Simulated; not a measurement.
# AlAs: the cell at several levels of theory, part 2 of 2

Plane waves. Earlier steps stand in the parts before.

**4. PBEsol: cell and atoms**

Start: the result of step 2.

Input file input.yaml:

```yaml
crystal:
  lattice:
    - [4.0428499803, 0.0, 0.0]
    - [-2.0214249902, 3.5012107867, 0.0]
    - [0.0, 0.0, 6.6381187993]
  atoms:
    - { symbol: Al, position: [0.3333333333, 0.6666666667, 0.0006367581] }
    - { symbol: Al, position: [0.6666666667, 0.3333333333, 0.5006367581] }
    - { symbol: As, position: [0.3333333333, 0.6666666667, 0.3753632419] }
    - { symbol: As, position: [0.6666666667, 0.3333333333, 0.8753632419] }
kpoints:
  mp_grid: { grid: [6, 6, 4] }
hamiltonian:
  xc: pbesol
scf:
  occupations: { method: fermi_dirac, width: 0.02 }
relax:
  f_tol: 0.005
  cell: {}
```

The run is started by

```bash
$ dft run input.yaml --threads 2 --pin off --max-ram 2211MiB --backend cpu --events-out ev --progress --plain --runs-dir out
```

The program printed:

```text
Warning: RAYON_NUM_THREADS=2 ignored (pool sized by the plan → 2); use --threads N
Engine: dft, aarch64-unknown-linux-gnu
Pseudopotentials: kind: paw
Pseudopotential: Al, paw, valence charge 3, recommended cutoff 420 eV (normal), Al.paw
Pseudopotential: As, paw, valence charge 15, recommended cutoff 420 eV (normal), As.paw
Functional definition: PBEsol
  exchange = pbesol_x
  correlation = pbesol_c
Crystal: 4 atoms, lattice volume = 93.962 Å³
Basis set: ecut = 420 eV, 1811 PW (Γ), exchange–correlation on 60×60×90 points (8 copies of the dense FFT grid, shifted against one another)
Bands: 22, of which v1, the nominal top of the filled ones, is band 18 counted from 1 (17 counted from 0)
Symmetry: 12 space group operations
Space group: P63mc (ITA 186), of the structure as read, at distance tolerance 4.5e-5 Å
k-points: 21 of 144 (time reversal used)
Non-local potential: Al, projectors of the file, l = 0: 2, l = 1: 2, l = 2: 1
Non-local potential: As, projectors of the file, l = 0: 2, l = 1: 2, l = 2: 3, l = 3: 1
PAW form: soft (Blöchl's): semilocal exchange-correlation on the pseudo side does not see the compensation charge
PAW frozen core: Al, regenerated for the run's functional, and the local potential with it (the file was generated under x = pbe(κ = 0.804, μ = 0.2195149727645171), c = pbe(β = 0.06672455060314922))
PAW frozen core: As, regenerated for the run's functional, and the local potential with it (the file was generated under x = pbe(κ = 0.804, μ = 0.2195149727645171), c = pbe(β = 0.06672455060314922))
PAW one-centre angular grid: Al, 110 points (default); XC on 64 Gauss nodes
PAW one-centre angular grid: As, 590 points (default); XC on 64 Gauss nodes
Initial density: superposition of atomic densities (neutral atoms: chi_scale 0, normalization atom), corrected by the library's trained network
Initial wavefunctions: pseudopotential atomic-orbital guess
Functional: x = pbesol(κ = 0.804, μ = 0.12345679012345678), c = pbesol(β = 0.046)
SCF iter   1: F=—  HF=-10676.843146 eV  |F-HF|=—  |Δ(HF+E_count)|=         —  Δρ=2.37e-3  dr2=9.20e-3  ethr=1.77e-3  ⟨swp⟩=6.3  Hψ=2282  notcnv=0
preconditioner: auto → Resta (q_TF=auto, 2.325 Å⁻¹)  ε∞=4.5  [insulator: Δε(μ)=1.601 eV  Ē_g=8.202 eV  σ=0.020 eV  W_gap=1.00  n_scr=22 (ndim 8)  ℏωp=15.3 eV  f_vac=0.021  D(μ)=0.00/eV (n_scr^D=0)  ε∞_Penn≈4.5]
SCF iter   2: F=—  HF=-10676.840642 eV  |F-HF|=—  |Δ(HF+E_count)|=   2.50e-3  Δρ=1.41e-3  dr2=3.14e-3  ethr=2.55e-5  ⟨swp⟩=2.9  Hψ=1023  notcnv=0
SCF iter   3: F=—  HF=-10676.840226 eV  |F-HF|=—  |Δ(HF+E_count)|=   4.16e-4  Δρ=3.70e-4  dr2=2.68e-4  ethr=8.73e-6  ⟨swp⟩=2.4  Hψ=635  notcnv=0
SCF iter   4: F=—  HF=-10676.840232 eV  |F-HF|=—  |Δ(HF+E_count)|=   5.68e-6  Δρ=1.19e-4  dr2=1.56e-5  ethr=7.44e-7  ⟨swp⟩=2.4  Hψ=818  notcnv=0
SCF iter   5: F=—  HF=-10676.840261 eV  |F-HF|=—  |Δ(HF+E_count)|=   2.93e-5  Δρ=2.80e-5  dr2=8.12e-7  ethr=4.34e-8  ⟨swp⟩=2.0  Hψ=840  notcnv=0
SCF iter   6: F=-10676.840261 eV  HF=-10676.840261 eV  |F-HF|=1.75e-7  |Δ(HF+E_count)|=   3.96e-7  Δρ=8.23e-6  dr2=8.00e-8  ethr=2.78e-10  ⟨swp⟩=4.9  Hψ=1713  notcnv=0
SCF 1 converged in 6 iterations: F = -10676.840261 eV  dr2 = 8.00e-8
relax step   1: F+E_penalty+E_count = -10676.84026113 eV  Δ(F+E_penalty+E_count) = +0.000e0 eV  max|allowed force component| = 2.818e-3 eV/Å  Δτ_max = 0.0000 Å  P = -1.912 GPa  Ω = 93.962 Å³  (6 SCF iters, dr2 threshold 1.00e-7 eV, accepted)
Crystal: 4 atoms, lattice volume = 91.485 Å³
Basis set: ecut = 420 eV, 1785 PW (Γ), exchange–correlation on 60×60×90 points (8 copies of the dense FFT grid, shifted against one another)
Initial density: handed on by an earlier stage of this run
Initial wavefunctions: those handed on with the density
iter 1 solved again at ethr=5.16e-6 eV; its pass at ethr=3.10e-3 eV (dr2=1.86e-3 eV) is discarded
SCF iter   1: F=—  HF=-10676.857045 eV  |F-HF|=—  |Δ(HF+E_count)|=         —  Δρ=1.14e-3  dr2=1.84e-3  ethr=5.16e-6  ⟨swp⟩=1.5  Hψ=2613  notcnv=0
preconditioner: auto → Resta (q_TF=auto, 2.336 Å⁻¹)  ε∞=4.5  [insulator: Δε(μ)=1.671 eV  Ē_g=8.341 eV  σ=0.020 eV  W_gap=1.00  n_scr=22 (ndim 8)  ℏωp=15.5 eV  f_vac=0.013  D(μ)=0.00/eV (n_scr^D=0)  ε∞_Penn≈4.5]
SCF iter   2: F=—  HF=-10676.856615 eV  |F-HF|=—  |Δ(HF+E_count)|=   4.30e-4  Δρ=6.80e-4  dr2=6.57e-4  ethr=5.12e-6  ⟨swp⟩=1.0  Hψ=462  notcnv=0
SCF iter   3: F=—  HF=-10676.856491 eV  |F-HF|=—  |Δ(HF+E_count)|=   1.24e-4  Δρ=1.39e-4  dr2=3.09e-5  ethr=1.83e-6  ⟨swp⟩=2.8  Hψ=852  notcnv=0
SCF iter   4: F=—  HF=-10676.856495 eV  |F-HF|=—  |Δ(HF+E_count)|=   3.94e-6  Δρ=7.69e-5  dr2=6.90e-6  ethr=8.59e-8  ⟨swp⟩=2.0  Hψ=840  notcnv=0
SCF iter   5: F=-10676.856501 eV  HF=-10676.856501 eV  |F-HF|=2.45e-7  |Δ(HF+E_count)|=   6.61e-6  Δρ=1.37e-5  dr2=1.94e-7  ethr=1.11e-9  ⟨swp⟩=3.0  Hψ=1653  notcnv=0
SCF 2 converged in 5 iterations: F = -10676.856501 eV  dr2 = 1.94e-7
relax step   2: F+E_penalty+E_count = -10676.85650137 eV  Δ(F+E_penalty+E_count) = -1.624e-2 eV  max|allowed force component| = 2.227e-4 eV/Å  Δτ_max = 0.0002 Å  P = -0.093 GPa  Ω = 91.485 Å³  energy of the carried Pulay correction = +4.042e-4 eV  (5 SCF iters, dr2 threshold 4.00e-7 eV, accepted)
Crystal: 4 atoms, lattice volume = 91.360 Å³
iter 1 solved again at ethr=2.14e-8 eV; its pass at ethr=3.10e-3 eV (dr2=7.71e-6 eV) is discarded
SCF iter   1: F=—  HF=-10676.856548 eV  |F-HF|=—  |Δ(HF+E_count)|=         —  Δρ=7.02e-5  dr2=7.95e-6  ethr=2.14e-8  ⟨swp⟩=2.0  Hψ=2509  notcnv=0
preconditioner: auto → Resta (q_TF=auto, 2.336 Å⁻¹)  ε∞=4.5  [insulator: Δε(μ)=1.659 eV  Ē_g=8.340 eV  σ=0.020 eV  W_gap=1.00  n_scr=22 (ndim 8)  ℏωp=15.5 eV  f_vac=0.014  D(μ)=0.00/eV (n_scr^D=0)  ε∞_Penn≈4.5]
SCF iter   2: F=—  HF=-10676.856560 eV  |F-HF|=—  |Δ(HF+E_count)|=   1.19e-5  Δρ=4.18e-5  dr2=2.94e-6  ethr=2.14e-8  ⟨swp⟩=1.0  Hψ=462  notcnv=0
SCF iter   3: F=—  HF=-10676.856560 eV  |F-HF|=—  |Δ(HF+E_count)|=   3.00e-7  Δρ=8.93e-6  dr2=1.34e-7  ethr=8.16e-9  ⟨swp⟩=2.6  Hψ=774  notcnv=0
SCF iter   4: F=—  HF=-10676.856560 eV  |F-HF|=—  |Δ(HF+E_count)|=   1.74e-8  Δρ=5.22e-6  dr2=3.50e-8  ethr=8.32e-11  ⟨swp⟩=4.0  Hψ=1574  notcnv=0
SCF iter   5: F=-10676.856560 eV  HF=-10676.856560 eV  |F-HF|=1.43e-9  |Δ(HF+E_count)|=   3.69e-8  Δρ=9.26e-7  dr2=9.94e-10  ethr=8.32e-11  ⟨swp⟩=4.0  Hψ=1452  notcnv=0
SCF 3 converged in 5 iterations: F = -10676.856560 eV  dr2 = 9.94e-10
relax step   3: F+E_penalty+E_count = -10676.85656004 eV  Δ(F+E_penalty+E_count) = -5.867e-5 eV  max|allowed force component| = 9.999e-4 eV/Å  Δτ_max = 0.0004 Å  P = +0.004 GPa  Ω = 91.360 Å³  energy of the carried Pulay correction = +4.249e-4 eV  (5 SCF iters, dr2 threshold 2.99e-8 eV, accepted)
Basis set: ecut = 420 eV, 1785 PW (Γ), exchange–correlation on 54×54×90 points (8 copies of the dense FFT grid, shifted against one another)
Initial wavefunctions: pseudopotential atomic-orbital guess (no wavefunctions were taken with the density)
iter 1 solved again at ethr=3.16e-8 eV; its pass at ethr=3.10e-3 eV (dr2=1.14e-5 eV) is discarded
SCF iter   1: F=—  HF=-10676.856192 eV  |F-HF|=—  |Δ(HF+E_count)|=         —  Δρ=1.51e-5  dr2=4.00e-8  ethr=3.16e-8  ⟨swp⟩=3.0  Hψ=3422  notcnv=0
preconditioner: auto → Resta (q_TF=auto, 2.336 Å⁻¹)  ε∞=4.5  [insulator: Δε(μ)=1.658 eV  Ē_g=8.339 eV  σ=0.020 eV  W_gap=1.00  n_scr=22 (ndim 8)  ℏωp=15.5 eV  f_vac=0.015  D(μ)=0.00/eV (n_scr^D=0)  ε∞_Penn≈4.5]
SCF iter   2: F=—  HF=-10676.856180 eV  |F-HF|=—  |Δ(HF+E_count)|=   1.19e-5  Δρ=9.47e-6  dr2=2.93e-8  ethr=1.11e-10  ⟨swp⟩=2.0  Hψ=840  notcnv=0
SCF iter   3: F=—  HF=-10676.856180 eV  |F-HF|=—  |Δ(HF+E_count)|=   3.60e-8  Δρ=3.82e-6  dr2=4.32e-9  ethr=8.14e-11  ⟨swp⟩=2.5  Hψ=630  notcnv=0
SCF iter   4: F=—  HF=-10676.856180 eV  |F-HF|=—  |Δ(HF+E_count)|=   4.45e-9  Δρ=3.97e-7  dr2=9.03e-11  ethr=1.20e-11  ⟨swp⟩=3.0  Hψ=889  notcnv=0
SCF iter   5: F=-10676.856180 eV  HF=-10676.856180 eV  |F-HF|=0.00e0  |Δ(HF+E_count)|=  3.82e-11  Δρ=7.03e-8  dr2=6.63e-12  ethr=1.00e-12  ⟨swp⟩=4.0  Hψ=1542  notcnv=0
SCF 4 converged in 5 iterations: F = -10676.856180 eV  dr2 = 6.63e-12
relax step   4: F+E_penalty+E_count = -10676.85618014 eV  Δ(F+E_penalty+E_count) = +3.799e-4 eV  max|allowed force component| = 9.938e-4 eV/Å  Δτ_max = 0.0000 Å  P = -0.002 GPa  Ω = 91.360 Å³  stress off target by 9.47e-3 GPa  SCF on the basis re-selected at this cell (its energy is not comparable with the rows above)  (5 SCF iters)
basis re-selected at this cell: Δ(F+E_penalty+E_count) = +3.799e-4 eV, ΔP = -0.006 GPa vs the last step (what re-selecting the basis moved, of the pressure what is left beyond the Pulay correction that the steps carried, after the strain that the cell walked since its last selection, with what the two solves' SCF thresholds leave and, on support functions, any second-order correction that the steps lacked; it is no measure of the basis error at this ecutwfc). The dense FFT grid was sized anew with the basis: this SCF ran on 27×27×45 points, the steps before it on 30×30×45, so part of this shift can come from that change (see relax.cell in the input reference). This SCF's stress stands 9.47e-3 GPa from its target on what of the cell is left free (relax.cell.stress_tol is 5.00e-2 GPa) and its largest allowed force component is 9.94e-4 eV/Å (relax.f_tol is 5.00e-3 eV/Å): within both
SCF converged after 5 iterations
Free energy (F): -10676.856180 eV
Harris-Foulkes:  -10676.856180 eV  (|F-HF|=0.00e0)
Internal energy: -10676.856180 eV  (E = F + TS)
E sigma→0 (E₀):  -10676.856180 eV
Fermi energy:    7.119186 eV
--- Per-component energies (eV) ---
  E_band       = -539.359692
  E_kinetic    = 253.169735
  E_local      = -4247.047482  (includes V_loc(G=0)·N_el)
  E_nonlocal   = -1315.335902
  E_hartree    = 2266.615746
  E_xc         = -235.896182
  E_vxc        = -216.589908  (∫ρ·V_xc dr)
  E_paw        = -4496.507606  (= ΣΔE_a)
  E_vpaw       = 453.212355  (= ΣTr[D̂ρ^β])
  E_aug_tail   = 0.000011  (compensation charges beyond the density's cutoff)
  E_ewald      = -2903.825635
  E_core_change = 1.971135  (= ΣΔE_core)
  E_smearing   = -0.000000  (= −TS)
  E_closure    = -0.000000  (closes the sum)
  Σ components = -10676.856180   (vs F -10676.856180, Δ=0.00e0)
--- Forces (eV/Å), atoms counted from 1 ---
  atom   1  Al     0.00000000     0.00000000    -0.00099383
  atom   2  Al    -0.00000000    -0.00000000    -0.00099383
  atom   3  As     0.00000000     0.00000000     0.00099371
  atom   4  As     0.00000000    -0.00000000     0.00099371
  max |Σ_I F_I| component: 2.36e-7 eV/Å
--- Stress (GPa, compression-positive) ---
        0.002286      -0.000000      -0.000000
       -0.000000       0.002286       0.000000
       -0.000000       0.000000      -0.009467
  P = ⅓ Tr σ = -0.0016 GPa (-0.016 kbar)
--- Relaxed structure (3 steps of the walk, 3 accepted, 1 SCFs on fresh bases) ---
  F+E_penalty+E_count = -10676.85618014 eV   max|allowed force component| = 9.938e-4 eV/Å   (the final SCF, on the basis selected at the relaxed cell)
  cell:  # Å, volume = 91.3603 Å³
    - [4.005303078494968, 2.85993884187585e-11, -1.395803569693565e-18]
    - [-2.002651539272252, 3.4686942158183602, 6.979017848554132e-19]
    - [-2.29182630104214e-18, -2.9996040291076155e-33, 6.575910958224652]
  atoms:
    - { symbol: Al, position: [0.33333333333333337, 0.6666666666666669, 0.0006552005022517292] }
    - { symbol: Al, position: [0.6666666666666667, 0.3333333333333334, 0.5006552005022518] }
    - { symbol: As, position: [0.33333333333333337, 0.6666666666666669, 0.37534479949774835] }
    - { symbol: As, position: [0.6666666666666667, 0.3333333333333334, 0.8753447994977483] }
```

Run time: 11 s. Hardware: 2 threads of Arm Neoverse N1, shared host; peak memory 0.33 GiB.

Ionic steps:

```
step  energy change (meV/atom)  largest force (eV/Å)  pressure (GPa)  volume (Å³/atom)
   1                       0.0                0.0028           -1.91            23.490
   2                      -4.1                0.0002           -0.09            22.871
   3                      -4.1                0.0010            0.00            22.840
   4                      -4.0                0.0010            0.00            22.840
```

Step 4 solves the same cell on a plane-wave basis chosen anew, so the energy can jump there without a move.

The table lists every geometry solved, with passes on a fresh basis, whose energies don't compare exactly with the rows above.

```
                       before   after   change
                a (Å)   4.043   4.005  -0.93 %
                c (Å)   6.638   6.576  -0.94 %
     volume (Å³/atom)  23.490  22.840  -2.77 %
shortest distance (Å)   2.478   2.455  -0.93 %
          space group  P6_3mc  P6_3mc     same
```

**5. Relaxation with LDA**

It starts from the cell of step 2.

input.yaml: that of step 4 with these lines changed.

```diff
@@ -13,3 +13,3 @@
 hamiltonian:
-  xc: pbesol
+  xc: lda
 scf:
```

The run is started by

```bash
$ dft run input.yaml --threads 2 --pin off --max-ram 2211MiB --backend cpu --events-out ev --progress --plain --runs-dir out
```

The program printed (excerpt; [...] marks lines left out):

```text
Warning: RAYON_NUM_THREADS=2 ignored (pool sized by the plan → 2); use --threads N
[...]
Pseudopotentials: kind: paw
Pseudopotential: Al, paw, valence charge 3, recommended cutoff 420 eV (normal), Al.paw
Pseudopotential: As, paw, valence charge 15, recommended cutoff 420 eV (normal), As.paw
Functional definition: SPW92
[...]
Crystal: 4 atoms, lattice volume = 93.962 Å³
Basis set: ecut = 420 eV, 1811 PW (Γ)
Bands: 22, of which v1, the nominal top of the filled ones, is band 18 counted from 1 (17 counted from 0)
Symmetry: 12 space group operations
Space group: P63mc (ITA 186), of the structure as read, at distance tolerance 4.5e-5 Å
k-points: 21 of 144 (time reversal used)
[...]
SCF iter   1: F=—  HF=-10574.897446 eV  |F-HF|=—  |Δ(HF+E_count)|=         —  Δρ=3.81e-3  dr2=6.81e-3  ethr=1.77e-3  ⟨swp⟩=6.2  Hψ=2274  notcnv=0
[...]
--- Stress (GPa, compression-positive) ---
        0.011291       0.000000       0.000000
        0.000000       0.011291      -0.000000
        0.000000      -0.000000      -0.006151
  P = ⅓ Tr σ = 0.0055 GPa (0.055 kbar)
--- Relaxed structure (3 steps of the walk, 3 accepted, 1 SCFs on fresh bases) ---
  F+E_penalty+E_count = -10574.95048073 eV   max|allowed force component| = 1.304e-3 eV/Å   (the final SCF, on the basis selected at the relaxed cell)
  cell:  # Å, volume = 89.1671 Å³
    - [3.972415829865373, 2.8364561793184054e-11, -2.5807934400579552e-18]
    - [-1.9862079149572511, 3.4402130230446732, 1.2903967200449347e-18]
    - [-4.23750906782705e-18, -3.6557674104749066e-33, 6.524758946887764]
  atoms:
    - { symbol: Al, position: [0.33333333333333337, 0.6666666666666666, 0.0007044676048858566] }
    - { symbol: Al, position: [0.6666666666666667, 0.3333333333333333, 0.5007044676048857] }
    - { symbol: As, position: [0.33333333333333337, 0.6666666666666666, 0.37529553239511404] }
    - { symbol: As, position: [0.6666666666666667, 0.3333333333333333, 0.875295532395114] }
```

Wall time 11 s (2 threads of Arm Neoverse N1, shared host); peak memory 0.32 GiB.

The steps:

```csv
step,energy change (meV/atom),largest force (eV/Å),pressure (GPa),volume (Å³/atom)
1,0.0,0.0053,-3.53,23.490
2,-14.0,0.0020,-0.19,22.354
3,-14.0,0.0013,0.02,22.292
4,-13.8,0.0013,0.01,22.292
```

Step 4 solves the same cell on a plane-wave basis chosen anew, so the energy can jump there without a move.

The table lists every geometry solved, with passes on a fresh basis, whose energies don't compare exactly with the rows above.

|  | before | after | change |
| --- | --- | --- | --- |
| a (Å) | 4.043 | 3.972 | -1.74 % |
| c (Å) | 6.638 | 6.525 | -1.71 % |
| volume (Å³/atom) | 23.490 | 22.292 | -5.10 % |
| shortest distance (Å) | 2.478 | 2.435 | -1.73 % |
| space group | P6_3mc | P6_3mc | same |

**6. The cells side by side**

The summary covers parts 1 to 2.

| level | a (Å) | c (Å) | volume (Å³/atom) | space group | SCF geometries |
| --- | --- | --- | --- | --- | --- |
| PBE | 4.043 | 6.638 | 23.490 | P6_3mc | 4 |
| r2SCAN | 4.006 | 6.586 | 22.888 | P6_3mc | 3 |
| PBEsol | 4.005 | 6.576 | 22.840 | P6_3mc | 4 |
| LDA | 3.972 | 6.525 | 22.292 | P6_3mc | 4 |

In words: From the start to the first minimum the volume moved by +3.0 %. The volume runs from LDA (least) to PBE (most), a spread of 5.4 %, or 1.8 % in length if all axes shared it alike.
